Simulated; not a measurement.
**In$_{3}$GaN$_{4}$ (P3m1), a sublattice moved along a line**

Level of theory: DFT PBE, scalar-relativistic, plane waves, PAW. Cutoff 420 eV, Γ-centred 12×12×4 k-points, Gaussian smearing of 0.15 eV. No spin polarisation. Energies are free energies at this smearing, counted from the undisturbed cell; pressure is positive in compression.

Reference structure (relaxed at this level; it needn't be the usual structure):

```yaml
crystal:
  lattice:
    - [3.49063, 0.00000, 0.00000]
    - [-1.74531, 3.02297, 0.00000]
    - [0.00000, 0.00000, 11.36560]
  atoms:
    - { symbol: In, position: [0.00000, 0.00000, 0.74952] }
    - { symbol: In, position: [0.33333, 0.66667, 0.00877] }
    - { symbol: In, position: [0.33333, 0.66667, 0.49010] }
    - { symbol: Ga, position: [0.00000, 0.00000, 0.24660] }
    - { symbol: N, position: [0.00000, 0.00000, 0.07483] }
    - { symbol: N, position: [0.00000, 0.00000, 0.55777] }
    - { symbol: N, position: [0.33333, 0.66667, 0.29625] }
    - { symbol: N, position: [0.33333, 0.66667, 0.81697] }
```

Every In atom is moved by x along the Cartesian unit vector (-0.809, -0.467, 0.356); the cell and all other atoms stay fixed.

| x (Å) | ΔE (meV/cell) |
| --- | --- |
| -0.5000 | 3350.4 |
| -0.2500 | 892.5 |
| 0.0000 | 0.0 |
| 0.1250 | 253.0 |
| 0.3750 | 2586.2 |
| 0.5000 | 5027.3 |

Question: Predict the force along x on the moved atoms (eV/Å) at each point.

Answer:
```csv
x (Å),force along x on the moved atoms (eV/Å)
-0.5000,12.63
-0.2500,6.89
0.0000,0.00
0.1250,-4.15
0.3750,-15.42
0.5000,-24.17
```

Cost: 6 runs of about 6.6 core-minutes in all, on Intel Xeon Platinum 8259CL (Skylake/Cascade Lake) (shared hosts).